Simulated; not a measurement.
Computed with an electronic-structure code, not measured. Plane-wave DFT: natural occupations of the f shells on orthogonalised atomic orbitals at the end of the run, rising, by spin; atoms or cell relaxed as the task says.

```
cell
1.0
     6.7635    0.0000    0.0000
     0.0000    6.7635    0.0000
     0.0000    0.0000    6.7635
Br Gd La O
4 3 1 4
Direct
  0.5871 0.1132 0.8545
  0.2547 0.2503 0.3229
  0.5369 0.5406 0.6249
  0.9361 0.5894 0.0890
  0.8701 0.7878 0.5305
  0.3088 0.9277 0.5818
  0.8938 0.2764 0.4638
  0.5698 0.8004 0.0994
  0.7391 0.0393 0.3450
  0.1288 0.6657 0.5907
  0.3749 0.7965 0.3000
  0.0276 0.0759 0.6227
```

Starting moments (μB): Gd number 1 7.47, Gd number 2 7.47, Gd number 3 7.47; others 0.

| quantity | value |
| --- | --- |
| cell charge | 0 e |
| spin | collinear |
| scf start | atoms |
| lower state search | off |
| functional | PBE |
| wave cutoff | 420 eV |
| k mesh | 1, 1, 1 |
| k shift | 0, 0, 0 mesh steps |
| gaussian smearing | 0.05 eV |
| task | relax cell and atoms |

Problem. How are the f shells occupied at the end?

Solution. 

```csv
shell atom,shell element,shell spin,shell occupation 1 (e),shell occupation 2 (e),shell occupation 3 (e),shell occupation 4 (e),shell occupation 5 (e),shell occupation 6 (e),shell occupation 7 (e)
5,Gd,up,1,1,1,1,1,1,1
5,Gd,down,0.01,0.01,0.01,0.01,0.02,0.03,0.03
6,Gd,up,1,1,1,1,1,1,1
6,Gd,down,0,0.01,0.01,0.02,0.03,0.04,0.04
7,Gd,up,1,1,1,1,1,1,1
7,Gd,down,0,0.01,0.01,0.02,0.03,0.03,0.04
```

Caveats: Gd without a U keeps its half-filled shell, but its 4f levels lie too near the Fermi level; coarse k mesh; occupations loosely converged; open f or d shells may hold a state above the lowest.

Of two timed runs behind this (PBE cell relaxation; inputs of 12 atoms), the shorter took 41 s of wall time and the longer 7.2 min, on 8 threads of Arm Neoverse V2. Launch command: `dft run input.yaml --threads 8 --pin off --max-ram 14336MiB --backend cpu --events-out ev --progress --plain --runs-dir out`. The hosts were shared, and the program was a development build.
